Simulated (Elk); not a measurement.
**Doping Cu$_{3}$Au through the nuclear charge of Cu**

Fractional nuclear charges stand for the mean of neighbouring elements (the virtual-crystal approximation); no such atom exists.

The cell is held:

```
cell (Å)
  3.7400 0.0000 0.0000
  0.0000 3.7400 0.0000
  0.0000 0.0000 3.7400
atom  nuclear charge  fractional position
  1  29.00  0.0000 0.5000 0.5000
  2  29.00  0.5000 0.0000 0.5000
  3  29.00  0.5000 0.5000 0.0000
  4  79.00  0.0000 0.0000 0.0000
```

The cell is entry 9013496 of the Crystallography Open Database, unrelaxed.

Level of theory: DFT with PBEsol, scalar-relativistic, in Elk 11.2.3 (with local patches); a Γ-centred 7×7×7 k mesh, Fermi–Dirac smearing of 0.054 eV, R·Kmax = 7.5, lmax = 8, sphere radii Cu 2.19, Au 2.55 bohr, no spin polarisation. all-electron APW+lo with Dirac cores.

Spin–orbit coupling is left out of the bands (the Dirac cores keep it), which matters for the heavy atoms. Elk's basis wasn't converged run by run.

Atoms 1, 2, 3 change charge, and the electrons follow. A fractional atom takes the basis of the next heavier element. The Au 5s level counts as depth below the Fermi level (valence top where gapped). N(EF) comes from the interpolated density of states, gaps from the mesh and a band path.

```
                              charges  gap (eV)  N(EF), interpolated DOS (states/eV/atom)  sphere electrons − Z, atom 1  interstitial electrons  Au 5s (eV)
                        28.70 (Ni–Cu)      0.00                                      0.45                        -1.228                   4.957      105.89
                        28.90 (Ni–Cu)      0.00                                         ?                        -1.227                   4.956           ?
                           29.00 (Cu)      0.00                                      0.26                        -1.231                   4.955      106.08
                        29.05 (Cu–Zn)      0.00                                      0.22                        -1.233                   4.956      106.12
                        29.49 (Cu–Zn)      0.00                                      0.31                        -1.279                   5.042      106.48
host + 1.47 e on a uniform background      0.00                                      0.33                        -1.033                   5.530      107.14
```

Problem. What belongs in the row "28.90 (Ni–Cu)", column "Au 5s (eV)"?

Solution. 106.07.

Problem. What belongs in the row "28.90 (Ni–Cu)", column "N(EF), interpolated DOS (states/eV/atom)"?

Solution. 0.36.

Problem. Test the rigid-band picture on the row 29.05 (Cu–Zn).

Solution. It adds 0.15 electrons a cell. With a mean N(EF) of 0.95 states/eV a cell, rigid bands would move the Fermi level by +0.16 eV. The Au 5s level deepens by +0.04 eV. The two needn't agree, since the added charge also shifts the potential at the watched atom.

Cost: 6 timed runs behind this (inputs of 4 atoms) needed 67 to 71 s of wall time each (median 71 s), on one thread of Arm Neoverse N1. Launch command: `OMP_NUM_THREADS=1 elk`. The machines were shared, so the times are rough.
